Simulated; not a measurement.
# Relaxing NiPt

Computed with DFT PBE, scalar-relativistic, plane waves, PAW.

The start is a database structure of NiPt, space group P4/mmm (No. 123).

Input of the last, converged step (default PAW datasets):

```yaml
crystal:
  lattice:
    - [2.7099397941, 0.0, 0.0]
    - [0.0, 2.7099397941, 0.0]
    - [0.0, 0.0, 3.57832]
  atoms:
    - { symbol: Ni, position: [0.5, 0.5, 0.5], spin: 0.59 }
    - { symbol: Pt, position: [0.0, 0.0, 0.0], spin: 0.27 }
basis:
  ecutwfc: 420
kpoints:
  mp_grid: { grid: [20, 20, 16] }
hamiltonian:
  xc: pbe
scf:
  occupations: { method: gaussian, width: 0.1 }
output:
  forces: true
  stress: true
  eigenvalues: true
  populations: true
magnetization:
  spin_polarized: true
relax:
  adjacent_minimum: "off"
  f_tol: 0.01
  max_steps: 80
  cell: { stress_tol: 0.05 }
```

Launched as:

```bash
dft run input.yaml --threads 1 --pin off --max-ram 2560MiB --backend cpu --events-out ev --progress --plain --runs-dir out
```

Time: 2.4 min on 1 thread of Intel(R) Xeon(R) 6975P-C (Granite Rapids), on a shared host, peak memory 0.86 GiB.

End of the output:

```
SCF converged after 11 iterations
Magnetization: 1.0898 μB (18.5449 up, 17.4551 down)
Absolute magnetization: 1.1880 μB (∫|ρ↑−ρ↓|, with the PAW one-centre terms)
Spin contamination: 0.0125 ħ² per cell (⟨S²⟩ above its minimum at these occupations)
Per-site moments (μB) at R_I (Å): [(0.770749, 1.090391), (0.358835, 1.090391)]
Free energy (F): -18362.932401 eV
Harris-Foulkes:  -18362.932401 eV  (|F-HF|=7.28e-12)
Internal energy: -18362.917958 eV  (E = F + TS)
E sigma→0 (E₀):  -18362.925179 eV
Entropy (-TS):   -0.014442 eV (-7.221 meV/atom)
Fermi energy:    20.325914 eV
--- Per-component energies (eV) ---
  E_band       = -424.951679
  E_kinetic    = 918.841873
  E_local      = -5081.498259  (includes V_loc(G=0)·N_el)
  E_nonlocal   = 837.763114
  E_hartree    = 2064.553272
  E_xc         = -346.258719
  E_vxc        = -411.750931  (∫ρ·V_xc dr)
  E_paw        = -11085.680386  (= ΣΔE_a)
  E_vpaw       = -817.414720  (= ΣTr[D̂ρ^β])
  E_aug_tail   = 0.000678  (compensation charges beyond the density's cutoff)
  E_ewald      = -5670.639532
  E_smearing   = -0.014442  (= −TS)
  E_closure    = 0.000000  (closes the sum)
  Σ components = -18362.932401   (vs F -18362.932401, Δ=0.00e0)
--- Forces (eV/Å), atoms counted from 1 ---
  atom   1  Ni     0.00000000     0.00000000     0.00000000
  atom   2  Pt     0.00000000     0.00000000     0.00000000
  max |Σ_I F_I| component: 1.18e-29 eV/Å
--- Stress (GPa, compression-positive) ---
       -0.011867       0.000000       0.000000
        0.000000      -0.011867       0.000000
        0.000000       0.000000      -0.011415
  P = ⅓ Tr σ = -0.0117 GPa (-0.117 kbar)
  k-point 0 ↑: bands = ["-83.2117", "-78.2001", "-43.6669", "-43.5463", "-43.5463", "-32.3918", "-32.3177", "-32.3177", "10.7950", "14.3692", "14.4240", "17.2777", "17.2777", "18.1084", "18.6886", "19.1956", "20.0773", "20.1625", "20.1625", "23.1829", "30.6990", "32.0095", "32.0095"]
  k-point 1 ↑: bands = ["-83.2117", "-78.2001", "-43.6669", "-43.5463", "-43.5463", "-32.3922", "-32.3177", "-32.3177", "10.8463", "14.3822", "14.4438", "17.2953", "17.2953", "18.0882", "18.6990", "19.1758", "20.0652", "20.1163", "20.1163", "22.9090", "31.0375", "32.1163", "32.1163"]
  k-point 2 ↑: bands = ["-83.2117", "-78.2001", "-43.6669", "-43.5463", "-43.5463", "-32.3936", "-32.3177", "-32.3177", "10.9980", "14.4197", "14.5005", "17.3478", "17.3478", "18.0300", "18.7297", "19.1177", "19.9835", "19.9835", "20.0299", "22.2119", "31.9239", "32.4299", "32.4299"]
  k-point 593 ↓: bands = ["-82.2535", "-77.9569", "-42.6945", "-42.6766", "-42.6766", "-32.3376", "-32.3376", "-32.0720", "14.5084", "15.7260", "15.7260", "17.7163", "18.2642", "18.2642", "19.1520", "19.4440", "20.3195", "21.3612", "27.5924", "27.6164", "27.6164", "29.0232", "29.3186"]
--- Relaxed structure (5 steps of the walk, 5 accepted, 1 SCFs on fresh bases) ---
  F+E_penalty+E_count = -18362.93240056 eV   max|allowed force component| = 6.705e-30 eV/Å   (the final SCF, on the basis selected at the relaxed cell)
  cell:  # Å, volume = 26.8347 Å³
    - [2.720343, 0.000000, 0.0]
    - [0.000000, 2.720343, 0.0]
    - [0.0, 0.0, 3.626175]
  atoms:
    - { symbol: Ni, position: [0.5, 0.5, 0.5] }
    - { symbol: Pt, position: [0.000000, 0.000000, 0.0] }
--- Löwdin populations: 2 sites ---
  site symbol q [e]    m [muB]
     0     Ni     17.6286     0.7444
     1     Pt     18.0093     0.3834
  spilling = 0.010059 (of n_electrons = 36.000000)
```

Absolute energies hang on the potentials; compare differences alone.

The result has space group P4/mmm (No. 123). Around Ni lie 8 Pt at 2.64 Å and 4 Ni at 2.72 Å; around Pt lie 8 Ni at 2.64 Å and 4 Pt at 2.72 Å.

Against the elements it lies at -0.09 eV/atom. Formation energies are uncorrected and refer to the elements' standard structures at the same level.

The k mesh leaves about 4 meV/atom of noise in metals. Spin–orbit coupling is left out.

A structure relaxed within its symmetry needn't be a true minimum.